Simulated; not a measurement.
Cd2Hg:

```
Hg Cd
1.0
    -2.00902    2.00902    4.29087
     2.00902   -2.00902    4.29087
     2.00902    2.00902   -4.29087
Hg Cd
1 2
Direct
  0.00000 0.00000 0.00000
  0.66579 0.66579 0.00000
  0.33421 0.33421 0.00000
```

The cell comes from a database or a generator and needn't be the stable form of this composition.

| Property | Result |
| --- | --- |
| Program | unnamed code |
| Task | single point |
| Functional | PBE |
| Potentials or basis | built-in PAW |
| Cutoff | 420 eV (not typed: the program's choice for these potentials) |
| k mesh | 9 × 9 × 9 |
| Occupations | fermi-dirac, width 0.05 eV |
| Spin | no spin polarisation |

On this cell: pressure 1.9 GPa; largest force 0.053 eV/Å; band gap on the k mesh none (metal or under the smearing width).

The same run follows on a disturbed copy (atoms moved at random, drawn with an rms of 0.05 Å):

```
Hg Cd
1.0
    -2.00902    2.00902    4.29087
     2.00902   -2.00902    4.29087
     2.00902    2.00902   -4.29087
Hg Cd
1 2
Direct
  0.00611 0.00508 0.01209
  0.66918 0.66011 0.00047
  0.34893 0.33341 0.01823
```

Q: What changes?

A: The energy (extrapolated to zero smearing) moves by +0.6 meV/atom; pressure 2.0 GPa; largest force 0.078 eV/Å; band gap on the k mesh none (metal or under the smearing width).

Forces in eV/Å, atoms in the order of the input:
```
Hg  -0.036  0.019 -0.066
Cd   0.038  0.029  0.054
Cd  -0.002 -0.049  0.013
```

Stress tensor (GPa, compression positive):
```
 1.35  0.01 -0.01
 0.01  1.35 -0.03
-0.01 -0.03  3.21
```

Of two timed runs behind this (PBE single point; inputs of 3 atoms), the shorter took 5.2 s of wall time and the longer 43 s, on 2 threads of Arm Neoverse V1. Launch command: `dft run input.yaml --threads 2 --pin off --max-ram 5120MiB --backend cpu --events-out ev --progress --plain --runs-dir out`. The hosts were shared with other jobs. The program was a development build.
